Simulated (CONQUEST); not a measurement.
# CsSnBr3 (P1) in CONQUEST: convergence with k mesh

Aim: find how far k mesh must go before the results for CsSnBr3 settle, at PBE. This setting moves, with any that are tied to it; all else stays.

Everything below comes from runs of CONQUEST 1.3. Logs are shortened: lines on timing, memory, paths and dates and some standing lists are left out, and cuts for length are marked.

### 1 The cell of the first run

The typed cell holds 5 atoms: a = 5.839 Å, b = 5.839 Å, c = 5.839 Å, α = 90.00°, β = 90.00°, γ = 90.00°.

The cell is a database's computed one.

The cell isn't the ideal one: atoms moved at random.

### 2 With k mesh 1 × 1 × 1

Conquest_input

```
IO.Title CsSnBr3
IO.Coordinates coords.dat
IO.FractionalAtomicCoords T
IO.Iprint 2
IO.Iprint_init 1
General.NumberOfSpecies 3
General.PseudopotentialType hamann
AtomMove.TypeOfRun static
AtomMove.FullStress T
Grid.GridCutoff 120
DM.SolutionMethod diagon
Diag.MPMesh T
Diag.GammaCentred T
Diag.MPMeshX 1
Diag.MPMeshY 1
Diag.MPMeshZ 1
Diag.kT 0.00183747
minE.SCTolerance 1e-6
SC.MaxIters 100
IO.AtomChargeOutput T
%block ChemicalSpeciesLabel
1 132.910 Cs
2 118.710 Sn
3 79.900 Br
%endblock
```

coords.dat

```
   11.0341214431     0.0000000000     0.0000000000
    0.0000000000    11.0341214431     0.0000000000
    0.0000000000     0.0000000000    11.0341214431
5
  0.0015710000   0.0011470000   0.0008030000 1 T T T
  0.5019000000   0.5011520000   0.4973490000 2 T T T
  0.4973000000   0.5014150000   0.9993420000 3 T T T
  0.9987900000   0.5055580000   0.5027040000 3 T T T
  0.5010830000   0.0002970000   0.5032310000 3 T T T
```

Potentials or basis: PseudoDojo NC PBE, DZP, grid cutoff 120 Ha.

Command:

```bash
$ OMP_NUM_THREADS=1 Conquest
```

Wall time 50 s (1 thread of AMD EPYC 7B13 (Zen 3), shared host); peak memory 1.2 GiB.

What came out:

```
Free energy            : -4072.9550 eV
Pressure               : -0.9 GPa
Largest force          : 0.194 eV/Å
Band gap on the k mesh : 5.10 eV, direct
Mulliken charges       : Cs +0.69; Sn +0.52; Br -0.40 e
```

### 3 With k mesh 2 × 2 × 2

Changes to Conquest_input since step 2:

```diff
@@ -13,5 +13,5 @@
 Diag.GammaCentred T
-Diag.MPMeshX 1
-Diag.MPMeshY 1
-Diag.MPMeshZ 1
+Diag.MPMeshX 2
+Diag.MPMeshY 2
+Diag.MPMeshZ 2
 Diag.kT 0.00183747
```

coords.dat is that of step 2.

Potentials or basis: PseudoDojo NC PBE, DZP, grid cutoff 120 Ha.

Command:

```bash
$ OMP_NUM_THREADS=1 Conquest
```

Run time: 54 s. Hardware: 1 thread of AMD EPYC 7B13 (Zen 3), shared host; peak memory 1.2 GiB.

Results:

```yaml
Free_energy: -4069.2241 eV
Pressure: 2.3 GPa
Largest_force: 0.084 eV/Å
Band_gap_on_the_k_mesh: 0.45 eV, direct
Mulliken_charges: Cs +0.35; Sn +0.61; Br -0.32 e
```

### 4 With k mesh 3 × 3 × 3

Changes to Conquest_input since step 3:

```diff
@@ -13,5 +13,5 @@
 Diag.GammaCentred T
-Diag.MPMeshX 2
-Diag.MPMeshY 2
-Diag.MPMeshZ 2
+Diag.MPMeshX 3
+Diag.MPMeshY 3
+Diag.MPMeshZ 3
 Diag.kT 0.00183747
```

coords.dat is that of step 3.

Command:

```bash
$ OMP_NUM_THREADS=1 Conquest
```

It took 59 s on 1 thread of AMD EPYC 7B13 (Zen 3), shared host; peak memory 1.2 GiB.

It converged, with:

* Free energy: -4070.2079 eV
* Pressure: 0.4 GPa
* Largest force: 0.041 eV/Å
* Band gap on the k mesh: 3.30 eV, direct
* Mulliken charges: Cs +0.37; Sn +0.47; Br -0.28 e

### 5 With k mesh 4 × 4 × 4

Changes to Conquest_input since step 4:

```diff
@@ -13,5 +13,5 @@
 Diag.GammaCentred T
-Diag.MPMeshX 3
-Diag.MPMeshY 3
-Diag.MPMeshZ 3
+Diag.MPMeshX 4
+Diag.MPMeshY 4
+Diag.MPMeshZ 4
 Diag.kT 0.00183747
```

coords.dat is that of step 4.

Command:

```bash
$ OMP_NUM_THREADS=1 Conquest
```

It took 80 s on 1 thread of AMD EPYC 7B13 (Zen 3), shared host; peak memory 1.2 GiB.

The run converged. Its results:

| Property | Result |
| --- | --- |
| Free energy | -4069.9969 eV |
| Pressure | 0.9 GPa |
| Largest force | 0.018 eV/Å |
| Band gap on the k mesh | 0.53 eV, direct |
| Mulliken charges | Cs +0.36; Sn +0.51; Br -0.29 e |

### 6 With k mesh 5 × 5 × 5

Changes to Conquest_input since step 5:

```diff
@@ -13,5 +13,5 @@
 Diag.GammaCentred T
-Diag.MPMeshX 4
-Diag.MPMeshY 4
-Diag.MPMeshZ 4
+Diag.MPMeshX 5
+Diag.MPMeshY 5
+Diag.MPMeshZ 5
 Diag.kT 0.00183747
```

coords.dat is that of step 5.

Potentials or basis: PseudoDojo NC PBE, DZP, grid cutoff 120 Ha.

Command:

```bash
$ OMP_NUM_THREADS=1 Conquest
```

Run time: 89 s. Hardware: 1 thread of AMD EPYC 7B13 (Zen 3), shared host; peak memory 1.2 GiB.

Results (log left out):

* Free energy: -4070.0702 eV
* Pressure: 0.7 GPa
* Largest force: 0.028 eV/Å
* Band gap on the k mesh: 1.91 eV, direct
* Mulliken charges: Cs +0.37; Sn +0.49; Br -0.29 e

### 7 With k mesh 6 × 6 × 6

Changes to Conquest_input since step 6:

```diff
@@ -13,5 +13,5 @@
 Diag.GammaCentred T
-Diag.MPMeshX 5
-Diag.MPMeshY 5
-Diag.MPMeshZ 5
+Diag.MPMeshX 6
+Diag.MPMeshY 6
+Diag.MPMeshZ 6
 Diag.kT 0.00183747
```

coords.dat is that of step 6.

Command:

```bash
$ OMP_NUM_THREADS=1 Conquest
```

Run time: 2.4 min. Hardware: 1 thread of AMD EPYC 7B13 (Zen 3), shared host; peak memory 1.2 GiB.

Results (log left out):

```yaml
Free_energy: -4070.0452 eV
Pressure: 0.8 GPa
Largest_force: 0.024 eV/Å
Band_gap_on_the_k_mesh: 0.53 eV, direct
Mulliken_charges: Cs +0.37; Sn +0.50; Br -0.29 e
```

### 8 With k mesh 7 × 7 × 7

Changes to Conquest_input since step 7:

```diff
@@ -13,5 +13,5 @@
 Diag.GammaCentred T
-Diag.MPMeshX 6
-Diag.MPMeshY 6
-Diag.MPMeshZ 6
+Diag.MPMeshX 7
+Diag.MPMeshY 7
+Diag.MPMeshZ 7
 Diag.kT 0.00183747
```

coords.dat is that of step 7.

Potentials or basis: PseudoDojo NC PBE, DZP, grid cutoff 120 Ha.

Command:

```bash
$ OMP_NUM_THREADS=1 Conquest
```

The log of the run:

```text
Simulation cell dimensions:    11.0341 a0 x    11.0341 a0 x    11.0341 a0

      Atomic coordinates (a0)
         Atom         X         Y         Z  Species
            1    0.0173    0.0127    0.0089        1
            2    5.5380    5.5298    5.4878        2
            3    5.4873    5.5327   11.0269        3
            4   11.0208    5.5784    5.5469        3
            5    5.5290    0.0033    5.5527        3

WARNING: matrix size is a prime number      71

WARNING: prime: set block_size_c = block_size_r = 1

         Monkhorst-Pack mesh:   7 x   7 x   7 gamma-centred
        This calculation includes non-local pseudopotentials,
         with a maximum core radius of     12.36898661

    Job title: CsSnBr3
    Job to be run: static calculation

[... 5 lines left out ...]
      Using Fermi-Dirac smearing

    Integration grid size:     60 x   60 x   60

    Integration grid spacing:  0.184 a0 x 0.184 a0 x 0.184 a0

    Number of species:  3
    --------------------------------------------------------
    |   #  mass (au)  Charge (e)  SF Rad (a0)  NSF  Label  |
    --------------------------------------------------------
    |   1    132.910       9.000       12.689   14  Cs     |
    |   2    118.710      14.000        7.908   18  Sn     |
    |   3     79.900       7.000        6.253   13  Br     |
    --------------------------------------------------------
          SCF tolerance:                 0.00000100
          SCF iterations:               100

    The functional used will be GGA PBE96

           radial cut-off to be used is taken to be max PAO cut-off radius for this species:   12.368987

           greatest ang. mom. for making density from PAOs:  2

           radial cut-off to be used is taken to be max PAO cut-off radius for this species:    7.583710

           greatest ang. mom. for making density from PAOs:  2

           radial cut-off to be used is taken to be max PAO cut-off radius for this species:    5.967027

           greatest ang. mom. for making density from PAOs:  2
    Minimum blocs/proc is     3375. Maximum blocs/proc is     3375
    set_atom_dens: In set_atomic_density, electrons :      44.000000000000
 matrix_size & matrix_size_padH =           71          71

    Screened ion int: energy:    -108.838570181273 Ha

    new_SC_potl: Starting.  Tolerance:  0.10000E-05

    PulayMixSC: Starting Pulay mixing, A_up =  0.500 A_dn =  0.500
    PulayMixSC: Spin non-polarised calculation.
          Harris-Foulkes Energy            :      -149.594150344422133 Ha
          (TS=0 as O(N) or entropic contribution is negligible)
          DFT Total Energy                 :      -149.551356877616115 Ha
          Total number of electrons        :        43.999999999999758
    PulayMixSC: Pulay iteration     1 residual:              0.13685E-02
          Harris-Foulkes Energy            :      -149.572379142843886 Ha
          (TS=0 as O(N) or entropic contribution is negligible)
          DFT Total Energy                 :      -149.571385393168100 Ha
          Total number of electrons        :        44.000017940748897
    PulayMixSC: Pulay iteration     2 residual:              0.52321E-03
          Harris-Foulkes Energy            :      -149.571808933719439 Ha
          (TS=0 as O(N) or entropic contribution is negligible)
          DFT Total Energy                 :      -149.571742225325693 Ha
          Total number of electrons        :        44.000029369175195
    PulayMixSC: Pulay iteration     3 residual:              0.22169E-03
          Harris-Foulkes Energy            :      -149.571786782298744 Ha
          (TS=0 as O(N) or entropic contribution is negligible)
          DFT Total Energy                 :      -149.571787502555708 Ha
          Total number of electrons        :        44.000042133061200
    PulayMixSC: Pulay iteration     4 residual:              0.27961E-04
          Harris-Foulkes Energy            :      -149.571789016261789 Ha
          (TS=0 as O(N) or entropic contribution is negligible)
          DFT Total Energy                 :      -149.571788791876287 Ha
          Total number of electrons        :        44.000044885427272
    PulayMixSC: Pulay iteration     5 residual:              0.77233E-05
          Harris-Foulkes Energy            :      -149.571789054774626 Ha
          (TS=0 as O(N) or entropic contribution is negligible)
          DFT Total Energy                 :      -149.571789033047878 Ha
          Total number of electrons        :        44.000045365916904
    PulayMixSC: Pulay iteration     6 residual:              0.28346E-05
          Harris-Foulkes Energy            :      -149.571789055784592 Ha
          (TS=0 as O(N) or entropic contribution is negligible)
          DFT Total Energy                 :      -149.571789051415152 Ha
          Total number of electrons        :        44.000045471314898
    PulayMixSC: Pulay iteration     7 residual:              0.89341E-06
    PulayMixSC: Reached SCF tolerance of  0.89341E-06 after      7 iterations
      | Number of electrons      =        44.000045
      |* band energy as 2Tr[K.H] =       -25.192891415741286 Ha
      |  screened ion-ion energy =      -108.838570181273155 Ha
      |  Ha correction           =         0.752144978993651 Ha
      |  XC correction           =       -16.292476401451143 Ha
      |* Harris-Foulkes energy   =      -149.571789055784592 Ha
      |* DFT total energy        =      -149.571789051415152 Ha
      |  estimated accuracy      =        -0.000000004369440 Ha

    force: Forces on atoms (Ha/a0)
    force:  Atom   X              Y              Z
    force:     1  -0.0000543992  -0.0000431890  -0.0000757773
    force:     2  -0.0003690417  -0.0001010960   0.0003339659
    force:     3   0.0000099037  -0.0000428581   0.0000579721
    force:     4   0.0003112832  -0.0001412012  -0.0001713803
    force:     5   0.0000494390   0.0003320988  -0.0001307221

    force: Maximum force :        0.00036904(Ha/a0) on atom         2 in x direction
    force: Force Residual:        0.00033161 Ha/a0
    force: Total stress:         -0.72845744     0.00022546     0.00209494 GPa
                             0.00022546    -0.73024687     0.00065374
                             0.00209494     0.00065374    -0.72475086
    force: Average pressure:      0.72781839 GPa

    force: Finished force
    get_E_and_F: Change in energy during last step of electronic optimisation: -0.10100E-08

    BIBLIOGRAPHY: Please consider citing the following references in the conquest.bib file
[... 5 lines left out ...]
    XC functional:    Perdew1996

    Warnings written to file Conquest_warnings; please check
```

It took 2.6 min on 1 thread of AMD EPYC 7B13 (Zen 3), shared host; peak memory 1.2 GiB.

Results:

* Free energy: -4070.0557 eV
* Pressure: 0.7 GPa
* Largest force: 0.026 eV/Å
* Band gap on the k mesh: 1.37 eV, direct
* Mulliken charges: Cs +0.37; Sn +0.49; Br -0.29 e

### 9 Result

| k mesh | energy less the tightest run, at zero smearing (meV/atom) | pressure (GPa) | largest force (eV/Å) | gap on the mesh (eV) | SCF cycles | CPU time (s) | peak memory (GiB) |
| --- | --- | --- | --- | --- | --- | --- | --- |
| 1 × 1 × 1 | -579.86 | -0.92 | 0.194 | 5.104 | 7 | 50 | 1.2 |
| 2 × 2 × 2 | 166.58 | 2.34 | 0.084 | 0.449 | 7 | 54 | 1.2 |
| 3 × 3 × 3 | -30.43 | 0.41 | 0.041 | 3.304 | 7 | 59 | 1.2 |
| 4 × 4 × 4 | 11.78 | 0.94 | 0.018 | 0.525 | 7 | 80 | 1.2 |
| 5 × 5 × 5 | -2.90 | 0.68 | 0.028 | 1.907 | 7 | 89 | 1.2 |
| 6 × 6 × 6 | 2.11 | 0.78 | 0.024 | 0.534 | 7 | 140 | 1.2 |
| 7 × 7 × 7 | 0.00 | 0.73 | 0.026 | 1.374 | 7 | 160 | 1.2 |

Against the tightest run, the pressure stays within 0.1 GPa from 5 × 5 × 5 on; the largest force stays within 0.005 eV/Å from 5 × 5 × 5 on. Not settled before the last step: the energy (to 1 meV/atom), the gap on the mesh (to 0.01 eV). Meshes of other sizes hit other points, so gaps and Fermi surfaces needn't settle smoothly. The tightest run that finished is the yardstick and may itself not be fully converged.

Caveats: spin-orbit coupling is left out, which moves the levels of the heavy elements; an odd mesh through Γ misses points on the zone boundary, where band edges often lie; the basis of atomic orbitals isn't converged, which shifts pressures, moduli and gaps.
